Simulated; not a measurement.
**HfGeTe: computed properties**

The calculation used an electronic-structure code, DFT PBEsol, scalar-relativistic, plane waves, PAW.

Cutoff 420 eV; k points 10×10×4 on the computed 6-atom cell (Γ-centred); Gaussian smearing, width 0.10 eV; no spin polarisation.

The structure is relaxed at this level of theory with its symmetry kept. Whether it is the stable form of this composition wasn't checked.

```xyz
6
Lattice="3.8380 0.0000 0.0000 0.0000 3.8380 0.0000 0.0000 0.0000 8.4440" Properties=species:S:1:pos:R:3 pbc="T T T"
Hf    0.0000    1.9190    2.0859
Hf    1.9190    0.0000    6.3580
Ge    0.0000    0.0000    0.0000
Ge    1.9190    1.9190    0.0000
Te    0.0000    1.9190    5.2408
Te    1.9190    0.0000    3.2032
```

(1) Formation energy from the elements' standard states (uncorrected)?

(2) Density of states at the Fermi level?

(3) Löwdin character within 0.5 eV of the Fermi level?

(4) Bader charges (e)?

Spin-orbit coupling is left out, which matters for the bands of heavy elements.

Answers

(1) -0.743 eV/atom.

(2) 0.42 states/eV per cell.

(3) Hf 5d 55 %, Ge 4p 19 %, Te 5p 14 %, unprojected 4 %.

(4) Hf (2 in the cell) 1.45, Ge (2 in the cell) -0.60, Te (2 in the cell) -0.85.

Time and hardware: 4 timed runs behind this (inputs of 2 to 6 atoms) needed 0.92 s to 3 min of wall time each, on 1 to 4 threads of Arm Neoverse V1 (where recorded). Among them: PBEsol single point, 3 min on one thread. Some hosts were shared, and the program was a development build.
